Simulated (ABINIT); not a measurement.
Crystal: YSb.

```xyz
2
Lattice="0.0000 3.0950 3.0950 3.0950 0.0000 3.0950 3.0950 3.0950 0.0000" Properties=species:S:1:pos:R:3 pbc="T T T"
Sb    0.0000    0.0000    0.0000
Y     3.0950    3.0950    3.0950
```

Base run:

| Quantity | Value |
| --- | --- |
| Program | ABINIT 10.8.3 (patched build) |
| Functional | WC |
| Potentials or basis | JTH PAW PBE v2.0 |
| Cutoff | 435 eV |
| k mesh | 8 × 8 × 8 |
| Occupations | fermi-dirac, width 0.05 eV |
| Spin | spin-orbit coupling, no magnetisation |

Its results: band gap on the k mesh none (metal or under the smearing width); pressure -2.1 GPa.

Task: The run is repeated on the same cell with these changes: functional from WC to BLYP; spin from spin-orbit coupling, no magnetisation to no spin polarisation. What comes out?

Result: Band gap on the k mesh none (metal or under the smearing width); pressure 3.5 GPa.

Several settings changed at once, so the effect can't be laid on one alone.

Caveats: the PAW data sets were made with another functional, which shifts forces and pressure a little; spin-orbit coupling is left out, which moves the levels of the heavy elements (some runs).

Wall-clock times with 2 atoms in the input: BLYP band structure, 69 s; WC band structure with spin-orbit coupling, 5.7 min. They ran on one thread of Arm Neoverse V1. Launch command: `abinit run.abi > log 2>&1`. This isn't a like-for-like benchmark. The hosts were shared with other jobs, which can slow a run.
